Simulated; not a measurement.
# TiPt: the cost of one run

Computed with an electronic-structure code (DFT, scalar-relativistic, functionals as named in each step, unless a step's input says otherwise).

## 1. Starting point

It takes space group Pm-3m (No. 221, cubic). Conventional cell: a = 3.192 Å, b = 3.192 Å, c = 3.192 Å, α = 90.00°, β = 90.00°, γ = 90.00°. Ti (site symmetry m-3m) is surrounded by 8 Pt at 2.76 Å. Pt (site symmetry m-3m) is surrounded by 8 Ti at 2.76 Å.

Coordinates:

```
Ti Pt
1.0
     3.19200    0.00000    0.00000
     0.00000    3.19200    0.00000
     0.00000    0.00000    3.19200
Ti Pt
1 1
Cartesian
  1.5960 1.5960 1.5960
  0.0000 0.0000 0.0000
```

Atoms are numbered in the order of the input: Ti1, Pt2.

## 2. LDA, LAPW

input.yaml

```yaml
crystal:
  lattice:
    - [3.192, 0.0, 0.0]
    - [0.0, 3.192, 0.0]
    - [0.0, 0.0, 3.192]
  atoms:
    - { symbol: Ti, position: [0.5, 0.5, 0.5] }
    - { symbol: Pt, position: [0.0, 0.0, 0.0] }
kpoints:
  mp_grid: { grid: [10, 10, 10] }
  band_path:
    path:
      - [0.0, 0.0, 0.0]
      - [0.0, 0.5, 0.0]
      - [0.5, 0.5, 0.0]
      - [0.0, 0.0, 0.0]
      - [0.5, 0.5, 0.5]
      - [0.0, 0.5, 0.0]
      - [0.5, 0.5, 0.5]
      - [0.5, 0.5, 0.0]
    npoints: 5
scf:
  occupations: { method: fermi_dirac, width: 0.05 }
hamiltonian:
  xc: lda
  pseudopotentials: { kind: all_electron, lapw: { basis_error: 0.0005 } }
output:
  forces: true
  stress: true
  eigenvalues: true
```

Run with:

```console
$ dft run input.yaml --threads 1 --pin off --max-ram 2048MiB --backend cpu --events-out ev --progress --plain --runs-dir out
```

**Question.** How long does this run take on 1 thread of Arm Neoverse V1, shared host, and how much memory does it need?

About 30 s, with a peak of 0.4 GiB.
